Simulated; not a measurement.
**What DFT gives for LiCN**

```xyz
12
Lattice="6.4670 0.0000 0.0000 0.0000 8.6590 0.0000 0.0000 0.0000 3.6997" Properties=species:S:1:pos:R:3 pbc="T T T"
Li    3.0459    3.2385    0.9249
Li    3.4210    5.4205    2.7747
Li    6.2794    1.0910    2.7747
Li    0.1875    7.5680    0.9249
C     1.6879    1.6452    0.9249
C     4.7791    7.0138    2.7747
C     4.9214    2.6843    2.7747
C     1.5456    5.9747    0.9249
N     0.9183    0.8139    0.9249
N     5.5487    7.8451    2.7747
N     4.1518    3.5156    2.7747
N     2.3152    5.1434    0.9249
```

Level: a composed functional ({exchange: r2scan, correlation: pbesol}), no spin polarisation; 500 eV; 4×3×7 Γ-centred mesh; fermi-dirac occupations (width 0.1 eV); the program, fixed geometry.

**Stress.** The pressure is 4.3 GPa (compression positive), so with the atoms held at these fractions the cell would first expand; the forces are large, so a full relaxation may end otherwise. The principal stresses -0.7, 6.2, 7.3 GPa differ, so its shape would change too.
**Forces.** The largest is on N9 (and as large on other atoms): 3.78 eV/Å, components (-2.56, -2.78, 0.00). It makes 180° with the line to a nearest neighbour, C5 at 1.13 Å, pointing away from it.
**Electronic structure.** The gap is 6.62 eV, direct at the points sampled.
**Band edges.** Within 0.7 eV of the edges, the states project mainly on C p (42 %), C s (27 %) and N p (20 %) below the gap and on C p (53 %) and N p (29 %) above it.

Origin: a database entry at a rescaled volume. Caveats: forces this large suggest misplaced atoms in the database entry; atoms or cell far from equilibrium.

Time and hardware: the run behind this (12 atoms in its input) took 3.6 min on one thread (processor not recorded). The program was a development build.
